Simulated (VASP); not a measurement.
**HgS: band structure with revTPSS**

HgS:

```xyz
2
Lattice="0.0000 2.9259 2.9259 2.9259 0.0000 2.9259 2.9259 2.9259 0.0000" Properties=species:S:1:pos:R:3 pbc="T T T"
Hg    0.0000    0.0000    0.0000
S     4.3888    4.3888    4.3888
```

Measurements of this composition are mostly on another form, of space group No. 152.

| Item | Value |
| --- | --- |
| Program | VASP 6.6.1 |
| Task | band structure |
| Functional | revTPSS |
| Potentials or basis | VASP PAW PBE potentials, release 64 (Hg, S) |
| Cutoff | 520 eV |
| k mesh | 8 × 8 × 8 |
| Occupations | fermi-dirac, width 0.05 eV |
| Spin | no spin polarisation |
| Further INCAR settings | ALGO = Normal; EDIFF = 1e-07 |

```json
{
 "Pressure": "3.6 GPa",
 "Band gap along the path": "none (metal or under the smearing width)"
}
```

Levels at the corners of the path, in eV from the Fermi level:
| point | band 6 | band 7 | band 8 | band 9 | band 10 | band 11 | band 12 | band 13 |
| --- | --- | --- | --- | --- | --- | --- | --- | --- |
| Γ | -6.31 | -0.41 | -0.06 | -0.06 | -0.06 | 6.14 | 6.14 | 6.14 |
| X | -5.88 | -4.91 | -2.43 | -2.43 | 3.27 | 3.39 | 8.60 | 10.44 |
| X | -5.88 | -4.91 | -2.43 | -2.43 | 3.27 | 3.39 | 8.60 | 10.44 |
| W | -5.52 | -5.21 | -2.93 | -2.43 | 3.92 | 5.28 | 6.89 | 7.93 |
| W | -5.52 | -5.21 | -2.93 | -2.43 | 3.92 | 5.28 | 6.89 | 7.93 |
| K | -5.65 | -5.17 | -2.99 | -1.98 | 3.39 | 4.72 | 8.18 | 8.70 |
| K | -5.65 | -5.17 | -2.99 | -1.98 | 3.39 | 4.72 | 8.18 | 8.70 |
| Γ | -6.31 | -0.41 | -0.06 | -0.06 | -0.06 | 6.14 | 6.14 | 6.14 |
| Γ | -6.31 | -0.41 | -0.06 | -0.06 | -0.06 | 6.14 | 6.14 | 6.14 |
| L | -5.88 | -5.62 | -1.05 | -1.05 | 1.66 | 6.84 | 6.84 | 6.96 |
| L | -5.88 | -5.62 | -1.05 | -1.05 | 1.66 | 6.84 | 6.84 | 6.96 |
| U | -5.65 | -5.17 | -2.99 | -1.98 | 3.39 | 4.72 | 8.18 | 8.70 |
| U | -5.65 | -5.17 | -2.99 | -1.98 | 3.39 | 4.72 | 8.18 | 8.70 |
| W | -5.52 | -5.21 | -2.93 | -2.43 | 3.92 | 5.28 | 6.89 | 7.93 |
| W | -5.52 | -5.21 | -2.93 | -2.43 | 3.92 | 5.28 | 6.89 | 7.93 |
| L | -5.88 | -5.62 | -1.05 | -1.05 | 1.66 | 6.84 | 6.84 | 6.96 |
| L | -5.88 | -5.62 | -1.05 | -1.05 | 1.66 | 6.84 | 6.84 | 6.96 |
| K | -5.65 | -5.17 | -2.99 | -1.98 | 3.39 | 4.72 | 8.18 | 8.70 |
| U | -5.65 | -5.17 | -2.99 | -1.98 | 3.39 | 4.72 | 8.18 | 8.70 |
| X | -5.88 | -4.91 | -2.43 | -2.43 | 3.27 | 3.39 | 8.60 | 10.44 |

Run time: 110 s on 1 thread of Intel(R) Xeon(R) Platinum 8488C (Sapphire Rapids), with other jobs on the host, peak memory 0.19 GiB.

Caveat: the PAW data sets were made with another functional, which shifts forces and pressure a little; spin-orbit coupling is left out, which moves the levels of the heavy elements.
